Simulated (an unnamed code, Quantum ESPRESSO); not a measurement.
**SiC (Moissanite 3C): modes at Γ and the response to a field**

Aim: the zone-centre modes of SiC (Moissanite 3C).

Main program and level: Quantum ESPRESSO 7.5; DFT PBE, scalar-relativistic, plane waves, SG15 norm-conserving pseudopotentials.

**What experiment says.**

For SiC, 3C polytype (zincblende) (single crystals from silicon oxide and carbon black reaction at 2800 K, annealed in air), “On melting of silicon carbide under pressure” (2012, arxiv:1210.3244) quotes earlier work: lattice constant a (a of cubic 3C-SiC starting crystals) 4.357 Å [Starting-material characterisation; no method, uncertainty or temperature given].

“Insight into the structural, elastic and electronic properties of a new orthorhombic 6O-SiC polytype” (2020, pmc:7200658) quotes from earlier work for SiC, cubic 3C zincblende (literature value): band gap (indirect gap) 2.4 eV [literature value; measurement temperature and method not stated].

For SiC, 3C (beta, cubic zinc blende) (literature average; scatter up to 0.2), “Infrared properties of SiC particles” (1999, arxiv:astro-ph/9903031) quotes earlier work: ε∞ (high-frequency dielectric constant) 6.49 [average of published experimental values; polytype label garbled in the row, 3C inferred …].

For SiC, zincblende 3C (polycrystalline, some 6H present) (un-implanted polycrystalline wafer, mainly 3C with some 6H), “The effects of helium, strontium, and silver triple ions implanted into SiC” (2023, pmc:10585298) gives, by Raman spectroscopy, 532 nm: Raman mode (TO, upper component of the split transverse peak) about 794.3 cm⁻¹ [polycrystalline mixed 3C/6H wafer; TO peak is split, unlike ideal 3C].

For SiC, 3C (zinc blende) (high-purity CVD 3C-SiC wafer, 292 K), “Optical properties of silicon carbide for astrophysical applications I. New laboratory infrared reflectance spectra and optical constants” (2008, arxiv:0803.1210) gives, by FTIR reflectance, classical dispersion analysis: infrared mode (TO at Gamma) about 797.5 cm⁻¹ [TO position from reflectance band and dispersion fit; imperfect surface polish].

## (1) The starting structure

It takes space group F-43m (No. 216, cubic). Conventional cell: a = 4.358 Å, b = 4.358 Å, c = 4.358 Å, α = 90.00°, β = 90.00°, γ = 90.00°. Nearest to Si lie 4 C at 1.89 Å. Nearest to C lie 4 Si at 1.89 Å. Farther neighbours are not listed.

## (2) A probe with smearing

A cheap run with smearing and empty bands tells whether the crystal has a gap, which decides between fixed occupations and smearing later on.

Input file probe.in:

```
&CONTROL
  calculation = 'scf'
  prefix      = 'x'
  outdir      = './tmp'
  pseudo_dir  = './pseudo'
  tprnfor     = .true.
  tstress     = .true.
  verbosity   = 'high'
/
&SYSTEM
  ibrav       = 2
  celldm(1)   = 8.23542645
  nat         = 2
  ntyp        = 2
  ecutwfc     = 80.0
  occupations = 'smearing'
  smearing    = 'gaussian'
  degauss     = 0.01
/
&ELECTRONS
  conv_thr         = 1.0d-07
  mixing_beta      = 0.7
  electron_maxstep = 100
/
ATOMIC_SPECIES
 Si     28.0850  Si.upf
 C      12.0110  C.upf
ATOMIC_POSITIONS crystal
 Si     0.000000000   0.000000000   0.000000000
 C      0.250000000   0.250000000   0.250000000
K_POINTS automatic
 8 8 8 0 0 0
```

On the command line:

```
> OMP_NUM_THREADS=1 mpirun -n 2 pw.x -nk 2 -in probe.in > probe.out
```

The log of the run:

```text
[banners, grids, parts of the stress and lines that vanish by symmetry left out]
Program PWSCF v.7.5
     bravais-lattice index     =            2
     lattice parameter (alat)  =       8.2354  a.u.
[...]
kinetic-energy cutoff     =      80.0000  Ry
     charge density cutoff     =     320.0000  Ry
     scf convergence threshold =      1.0E-07
[...]
Exchange-correlation= PBE
                           (   1   4   3   4   0   0   0)
[...]
24 Sym. Ops. (no inversion) found
[...]
(     0          1          0      )
                  (     0          0          1      )
[...]
(  0.0000000  1.0000000  0.0000000 )
                  (  0.0000000  0.0000000  1.0000000 )
[...]
(     1          0         -1      )
                  (     0          0         -1      )
[...]
(  0.0000000  1.0000000  0.0000000 )
[...]
(    -1          0          1      )
                  (    -1          0          0      )
[...]
(  0.0000000  0.0000000  1.0000000 )
                  (  0.0000000 -1.0000000  0.0000000 )
[...]
number of k points=    29  Gaussian smearing, width (Ry)=  0.0100
[...]
End of self-consistent calculation
[...]
the Fermi energy is    10.2925 ev
!    total energy              =     -19.31590550 Ry
[...]
convergence has been achieved in   7 iterations
[...]
atom    1 type  1   force =     0.00000000    0.00000000    0.00000000
     atom    2 type  2   force =     0.00000000   -0.00000000    0.00000000
[...]
Total force =     0.000000     Total SCF correction =     0.000000
[...]
total   stress  (Ry/bohr**3)                   (kbar)     P=       34.69
[...]
XML data file, charge density, pseudopotentials, collected wavefunctions

   JOB DONE.
```

Elapsed: 9.7 s, on 2 MPI ranks of Arm Neoverse N1, shared host.

This step gave:

```yaml
volume_per_atom: 10.35 Å³
pressure: 3.469 GPa
gap_on_the_k_mesh: 1.383 eV
```

A gap of 1.4 eV opens on this mesh, so the crystal is taken as an insulator; the start stands at 3.5 GPa.

## (3) Relaxation

Frequencies change by per cents with a per cent of volume, so the structure is first brought to rest at this level of theory.

Input file relax.in:

```
&CONTROL
  calculation   = 'vc-relax'
  prefix        = 'x'
  outdir        = './tmp'
  pseudo_dir    = './pseudo'
  tprnfor       = .true.
  tstress       = .true.
  forc_conv_thr = 2.0d-05
  etot_conv_thr = 1.0d-07
  nstep         = 40
/
&SYSTEM
  ibrav       = 2
  celldm(1)   = 8.23542645
  nat         = 2
  ntyp        = 2
  ecutwfc     = 80.0
  occupations = 'fixed'
  nbnd        = 6
/
&ELECTRONS
  conv_thr         = 1.0d-11
  mixing_beta      = 0.7
  electron_maxstep = 100
/
&IONS
/
&CELL
  press_conv_thr = 0.1
/
ATOMIC_SPECIES
 Si     28.0850  Si.upf
 C      12.0110  C.upf
ATOMIC_POSITIONS crystal
 Si     0.000000000   0.000000000   0.000000000
 C      0.250000000   0.250000000   0.250000000
K_POINTS automatic
 10 10 10 0 0 0
```

On the command line:

```
> OMP_NUM_THREADS=1 mpirun -n 2 pw.x -nk 2 -in relax.in > relax.out
```

The log of the run:

```text
[banners, grids, parts of the stress and lines that vanish by symmetry left out]
[banner, memory and clock lines left out]
Program PWSCF v.7.5

[...]
kinetic-energy cutoff     =      80.0000  Ry
     charge density cutoff     =     320.0000  Ry
     scf convergence threshold =      1.0E-11
[...]
energy convergence thresh.=      1.0E-07
     force convergence thresh. =      2.0E-05
     press convergence thresh. =      1.0E-01
     Exchange-correlation= PBE
                           (   1   4   3   4   0   0   0)
[...]
24 Sym. Ops. (no inversion) found
[...]
number of k points=    47
[...]
End of self-consistent calculation
[...]
highest occupied, lowest unoccupied level (ev):     9.4505   10.8353
!    total energy              =     -19.31598042 Ry
[...]
convergence has been achieved in  11 iterations
[...]
atom    1 type  1   force =     0.00000000   -0.00000000    0.00000000
     atom    2 type  2   force =     0.00000000    0.00000000    0.00000000
     Total force =     0.000000     Total SCF correction =     0.000000
[...]
total   stress  (Ry/bohr**3)                   (kbar)     P=       34.84
[...]
number of bfgs steps    =   0
[...]
CELL_PARAMETERS (alat=  8.23542645)
[...]
ATOMIC_POSITIONS (crystal)
Si               0.0000000000       -0.0000000000       -0.0000000000
C                0.2500000000        0.2500000000        0.2500000000
[...]
New effective cutoffs (rho, wfc):  315.24   79.04
[...]
End of self-consistent calculation
[...]
highest occupied, lowest unoccupied level (ev):     9.2313   10.6305
!    total energy              =     -19.31624007 Ry
[...]
convergence has been achieved in  10 iterations
[...]
atom    1 type  1   force =     0.00000000    0.00000000   -0.00000000
     atom    2 type  2   force =    -0.00000000    0.00000000   -0.00000000
     Total force =     0.000000     Total SCF correction =     0.000000
[...]
total   stress  (Ry/bohr**3)                   (kbar)     P=       -3.67
[...]
number of bfgs steps    =   1
[...]
CELL_PARAMETERS (alat=  8.23542645)
[...]
ATOMIC_POSITIONS (crystal)
Si              -0.0000000000       -0.0000000000       -0.0000000000
C                0.2500000000        0.2500000000        0.2500000000
[...]
New effective cutoffs (rho, wfc):  315.60   79.13
[...]
End of self-consistent calculation
[...]
highest occupied, lowest unoccupied level (ev):     9.2522   10.6501
!    total energy              =     -19.31624316 Ry
[...]
convergence has been achieved in  10 iterations
[...]
atom    1 type  1   force =    -0.00000000    0.00000000   -0.00000000
     atom    2 type  2   force =     0.00000000   -0.00000000    0.00000000
     Total force =     0.000000     Total SCF correction =     0.000000
[...]
total   stress  (Ry/bohr**3)                   (kbar)     P=       -0.08
[...]
number of bfgs steps    =   2
[...]
small trust_radius: resetting bfgs history
[...]
CELL_PARAMETERS (alat=  8.23542645)
[...]
ATOMIC_POSITIONS (crystal)
Si              -0.0000000000       -0.0000000000        0.0000000000
C                0.2500000000        0.2500000000        0.2500000000
[...]
New effective cutoffs (rho, wfc):  315.61   79.13
[...]
End of self-consistent calculation
[...]
highest occupied, lowest unoccupied level (ev):     9.2527   10.6506
!    total energy              =     -19.31624316 Ry
[...]
convergence has been achieved in   5 iterations
[...]
atom    1 type  1   force =    -0.00000000    0.00000000   -0.00000000
     atom    2 type  2   force =     0.00000000    0.00000000   -0.00000000
     Total force =     0.000000     Total SCF correction =     0.000000
[...]
total   stress  (Ry/bohr**3)                   (kbar)     P=        0.01
[...]
bfgs converged in   4 scf cycles and   3 bfgs steps
[...]
End of BFGS Geometry Optimization
     Final enthalpy           =     -19.3162431609 Ry
     File ./tmp/x.bfgs deleted, as requested
[...]
CELL_PARAMETERS (alat=  8.23542645)
[...]
ATOMIC_POSITIONS (crystal)
Si              -0.0000000000       -0.0000000000        0.0000000000
C                0.2500000000        0.2500000000        0.2500000000
[...]
Final scf calculation at the relaxed structure.
[...]
kinetic-energy cutoff     =      80.0000  Ry
     charge density cutoff     =     320.0000  Ry
     scf convergence threshold =      1.0E-13
[...]
press convergence thresh. =      1.0E-01
     Exchange-correlation= PBE
                           (   1   4   3   4   0   0   0)
[...]
24 Sym. Ops. (no inversion) found
[...]
number of k points=    47
[...]
c_bands:  1 eigenvalues not converged
     c_bands:  2 eigenvalues not converged
     c_bands:  2 eigenvalues not converged
     c_bands:  1 eigenvalues not converged
[...]
c_bands:  1 eigenvalues not converged
     c_bands:  2 eigenvalues not converged
[...]
End of self-consistent calculation
[...]
highest occupied, lowest unoccupied level (ev):     9.2528   10.6506
!    total energy              =     -19.31624678 Ry
[...]
convergence has been achieved in  14 iterations
[...]
atom    1 type  1   force =    -0.00000000    0.00000000   -0.00000000
     atom    2 type  2   force =     0.00000000    0.00000000    0.00000000
     Total force =     0.000000     Total SCF correction =     0.000000
[...]
total   stress  (Ry/bohr**3)                   (kbar)     P=        0.07
[...]
XML data file, charge density, pseudopotentials, collected wavefunctions
```

The job ended after 60 s (2 MPI ranks).

The steps of the relaxation:

```csv
step,energy less that of the first step (eV),largest force (eV/Å),pressure (GPa),volume (Å³)
1,0.0000,0.0000,3.48,20.69
2,-0.0035,0.0000,-0.37,21.06
3,-0.0036,0.0000,-0.01,21.03
4,-0.0036,0.0000,0.00,21.02
5,-0.0036,0.0000,0.01,21.02
```

```csv
"conventional cell, symmetrised",before,after,change
a (Å),4.358,4.381,+0.5 %
b (Å),4.358,4.381,+0.5 %
c (Å),4.358,4.381,+0.5 %
volume (Å³/atom),10.35,10.51,+1.6 %
```

The relaxed structure:

```cif
data_structure
_symmetry_space_group_name_H-M 'P 1'
_symmetry_Int_Tables_number 1
_cell_length_a 3.0980
_cell_length_b 3.0980
_cell_length_c 3.0980
_cell_angle_alpha 60.000
_cell_angle_beta 60.000
_cell_angle_gamma 60.000
_cell_volume 21.02
loop_
_atom_site_label
_atom_site_type_symbol
_atom_site_fract_x
_atom_site_fract_y
_atom_site_fract_z
_atom_site_occupancy
Si1 Si 0.00000 0.00000 0.00000 1
C2 C 0.25000 0.25000 0.25000 1
```

The last row of the table of steps is pw.x's closing run on a basis chosen anew for the final cell, so its energy can jump.

Numbers from this step:

- volume per atom: 10.51 Å³
- pressure: 0.007000 GPa
- gap on the k-mesh: 1.398 eV

The volume changes by +1.6 % from the cell with which this run began.

## (4) Self-consistent run for the response

The response is built on this ground state, so it is converged far tighter than an energy would need. With a gap, occupations are fixed, which also allows the response to an electric field.

Input file scf.in:

```
&CONTROL
  calculation = 'scf'
  prefix      = 'x'
  outdir      = './tmp'
  pseudo_dir  = './pseudo'
  tprnfor     = .true.
  tstress     = .true.
/
&SYSTEM
  ibrav       = 2
  celldm(1)   = 8.27937174
  nat         = 2
  ntyp        = 2
  ecutwfc     = 80.0
  occupations = 'fixed'
  nbnd        = 6
/
&ELECTRONS
  conv_thr         = 1.0d-12
  mixing_beta      = 0.7
  electron_maxstep = 100
/
ATOMIC_SPECIES
 Si     28.0850  Si.upf
 C      12.0110  C.upf
ATOMIC_POSITIONS crystal
 Si     0.000000000   0.000000000   0.000000000
 C      0.250000000   0.250000000   0.250000000
K_POINTS automatic
 12 12 12 0 0 0
```

On the command line:

```
> OMP_NUM_THREADS=1 mpirun -n 2 pw.x -nk 2 -in scf.in > scf.out
```

The log of the run:

```text
[banners, grids, parts of the stress and lines that vanish by symmetry left out]
[banner, memory and clock lines left out]
Program PWSCF v.7.5

[...]
kinetic-energy cutoff     =      80.0000  Ry
     charge density cutoff     =     320.0000  Ry
     scf convergence threshold =      1.0E-12
[...]
Exchange-correlation= PBE
                           (   1   4   3   4   0   0   0)
[...]
24 Sym. Ops. (no inversion) found
[...]
number of k points=    72
[...]
End of self-consistent calculation
[...]
highest occupied, lowest unoccupied level (ev):     9.2526   10.6505
!    total energy              =     -19.31625611 Ry
[...]
convergence has been achieved in  12 iterations
[...]
atom    1 type  1   force =     0.00000000    0.00000000    0.00000000
     atom    2 type  2   force =     0.00000000   -0.00000000    0.00000000
     Total force =     0.000000     Total SCF correction =     0.000000
[...]
total   stress  (Ry/bohr**3)                   (kbar)     P=        0.06
[...]
XML data file, charge density, pseudopotentials, collected wavefunctions
```

Run time: 26 s. Hardware: 2 MPI ranks.

Numbers from this step:

* pressure: 0.006000 GPa

The cell stands at 0.0060 GPa, close enough for phonons.

(Continued in part 2 of 3.)

[Host names and launcher messages were left out of these logs when they were recorded.]

[Logs are printed without paths, hosts, clocks, repeated set-up lines and the standing remarks that a program may print on its own settings, such as how far it seeks lower states.]

[Hosts, paths, dates, database ids (printed as entryN), source tags and the programs' standing remarks are cut or masked in the printed files.]
